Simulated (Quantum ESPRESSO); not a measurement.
The system is Si.

```
Si
1.0
    -0.38151    1.90030    1.97204
     1.69610    0.02694    1.56359
     1.96856    1.76430   -0.24552
Si
1
Direct
  0.00000 0.00000 0.00000
```

This isn't the form of Si at room conditions, which is diamond.

Base run:

| Item | Value |
| --- | --- |
| Program | Quantum ESPRESSO 7.5 |
| Functional | vdW-DF |
| Potentials or basis | JTH 2.0 LDA |
| Cutoff | 490 eV |
| Density cutoff | 2939 eV |
| k mesh | 10 × 14 × 11 |
| Occupations | cold, width 0.136 eV |
| Spin | no spin polarisation |

Its results: band gap on the k mesh none (metal or under the smearing width); pressure 20.5 GPa.

Question: The run is repeated on the same cell with these changes: potentials or basis from JTH 2.0 LDA to SPMS 1.0 PBE; cutoff from 490 eV to 544 eV; density cutoff from 2939 eV to 2177 eV; occupations from cold, width 0.136 eV to methfessel-paxton, width 0.2 eV. What comes out?

Answer: Band gap on the k mesh none (metal or under the smearing width); pressure 21.0 GPa.

Caveats: the potentials were made for another functional, which shifts forces and pressure; so large a pressure means that the cell lies far from this level's equilibrium, or that cutoff or potentials fall short; the cutoff is low for these files, which shifts pressure and relaxed volume (some runs).

Run times: of two timed runs behind this, the shorter took 98 s of wall time and the longer 5.7 min, on one thread of Intel Xeon Platinum 8488C (Sapphire Rapids). Of these: vdW-DF single point, 98 s. The hosts were shared, so the times are rough.
